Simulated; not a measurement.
Crystal: Ga2O3.

```
CELL_PARAMETERS angstrom
2.31792 1.25813 4.47427
-2.55099 1.42870 4.54915
0.03118 -3.00436 4.61371
ATOMIC_POSITIONS crystal
Ga 0.35532 0.35765 0.35486
Ga 0.14258 0.14427 0.14809
Ga 0.64685 0.64193 0.64522
Ga 0.85929 0.85231 0.85450
O 0.55159 0.94818 0.25058
O 0.24989 0.55250 0.94857
O 0.94469 0.25449 0.54970
O 0.44761 0.05485 0.74695
O 0.74922 0.44350 0.05594
O 0.05295 0.75033 0.44558
```

The cell isn't the ideal one: cell sheared at random, sigma 0.03, atoms nudged by 0.01 Å.

Base run:

| Quantity | Value |
| --- | --- |
| Program | unnamed code |
| Functional | r2SCAN |
| Potentials or basis | all-electron LAPW, scalar-relativistic |
| Cutoff | 464 eV (chosen from the basis error) |
| Basis error allowed | 0.002 eV/atom |
| k mesh | 7 × 7 × 6 |
| Occupations | fermi-dirac, width 0.05 eV |
| Spin | no spin polarisation |

Its results: band gap on the k mesh 3.35 eV, indirect (least direct gap 3.54 eV); pressure 2.9 GPa; largest force 0.973 eV/Å.

Problem. The run is repeated on the same cell with these changes: functional from r2SCAN to PBE. What comes out?

Solution. Band gap on the k mesh 2.68 eV, indirect (least direct gap 2.86 eV); pressure 12.1 GPa; largest force 0.966 eV/Å.

r2SCAN gives the wider gap, since meta-GGAs in the generalised Kohn-Sham scheme recover part of the derivative discontinuity.

A k mesh can miss the band edges.

Cost: of two timed runs behind this (inputs of 10 atoms), the shorter took 9.4 min of wall time and the longer 10 min, on 8 threads of AMD EPYC (Zen 3). Of these: r2SCAN band structure, 9.4 min. Launch command: `dft run input.yaml --threads 8 --pin off --max-ram 24576MiB --backend cpu --events-out ev --progress --plain --runs-dir out`. The hosts were shared, so the times are rough. The program was a development build.
